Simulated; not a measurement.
PbO2: gradients before and after relaxing the atoms

Start: a COD entry, taken as it stands.

Space group Pbcn (No. 60); a = 4.9470, b = 5.9510, c = 5.4970 Å.

| site | Wyckoff | site symmetry | x | y | z |
| --- | --- | --- | --- | --- | --- |
| Pb | 4c | .2. | 0.0000 | 0.1780 | 0.2500 |
| O | 8d | 1 | 0.2760 | 0.4100 | 0.4250 |

One atom of each set is listed.

The numbers come from a DFT calculation (PBE, plane waves and PAW (field gradients read without the response of the frozen cores, which leaves them typically 4 to 6 % off), scalar-relativistic, 420 eV cutoff, Γ-centred 7×6×6 k-points, Fermi–Dirac smearing 0.05 eV).

The largest force at the start is 1.0 eV/Å. Relaxing the ions at fixed cell moves them by 0.087 Å at most (atom 7, O) and 0.072 Å rms.

| site | moved (Å) | first shell before | first shell after | V_zz before (10²¹ V/m²) | η before |
| --- | --- | --- | --- | --- | --- |
| Pb | 0.017 | 6 O at 2.17 Å | 6 O at 2.13–2.23 Å | -5.51 | 0.38 |
| O | 0.087 | 3 Pb at 2.17 Å | 3 Pb at 2.13–2.23 Å | -12.16 | 0.36 |

Question: What are V_zz and η after the relaxation?

Answer: 

```json
{"site": "Pb", "V_zz after": "-6.92", "η after": "0.19", "change of V_zz": "-1.41"}
{"site": "O", "V_zz after": "-11.60", "η after": "0.46", "change of V_zz": "+0.56"}
```

The largest change of V_zz is on Pb, from -5.51 to -6.92. In per cent, |V_zz| changes by +25 on Pb, -5 on O (all sites that start above 2). On Pb V_xx and V_yy change places (or their axes turn by over 50°), so the two values of η hide a larger change.

With no gap above 0.1 eV, as in a metal, the gradients can converge slowly in k. Spin–orbit coupling is left out, which by the program's warning shifts gradients at and beside heavy atoms such as Pb by some per cent, and by up to a factor of two. Semilocal functionals make gaps too small and can close them, so the real compound need not be a metal.
Before: At this cell the PBE pressure is 10 GPa, so with PBE the cell would grow if it were relaxed. The entry's cell may itself be off.
After: At this cell the PBE pressure is 8 GPa, so with PBE the cell would grow if it were relaxed.

Run times: of two timed runs behind this (inputs of 12 atoms), the shorter took 33 s of wall time and the longer 1.7 min, on one thread of Intel Xeon 6975P-C (Granite Rapids). Launch command: `dft run input.yaml --threads 1 --pin off --max-ram 3072MiB --backend cpu --events-out ev --progress --plain --runs-dir out`. The hosts were shared, so the times are rough. The program was a development build.
